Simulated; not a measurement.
ThIr2, 6 atoms in the cell. Symmetry: Fd-3m, No. 227, cubic system. Conventional cell: a = 7.642 Å, b = 7.642 Å, c = 7.642 Å, α = 90.00°, β = 90.00°, γ = 90.00°. Th (site symmetry -43m) is surrounded by 12 Ir at 3.17 Å and 4 Th at 3.31 Å. Ir (site symmetry -3m) has 6 Ir at 2.70 Å as nearest neighbours. 

```yaml
Program: an electronic-structure code
Task: band structure
Functional: PBE
Potentials_or_basis: built-in PAW
Cutoff: "420 eV (not typed: the program's choice for these potentials)"
k_mesh: 5 × 5 × 5
Occupations: fermi-dirac, width 0.05 eV
Spin: no spin polarisation
Path: "[[\"G\", \"X\", \"W\", \"K\", \"G\", \"L\", \"U\", \"W\", \"L\", \"K\"], [\"U\", \"X\"]]"
Points_for_each_segment_of_the_path: 14
```

Potentials or basis: built-in PAW.

The run is started by

```sh
$ dft run input.yaml --threads 2 --pin off --max-ram 5632MiB --backend cpu --events-out ev --progress --plain --runs-dir out
```

Hardware: 2 threads of Arm Neoverse V1, on a shared host.

Problem. How long does it take, and how much memory?

Solution. It took 15 s on 2 threads of Arm Neoverse V1, on a shared host, peak memory 0.69 GiB. Counts: scf iterations 6, plane waves 2133, k points 10, bands 61.
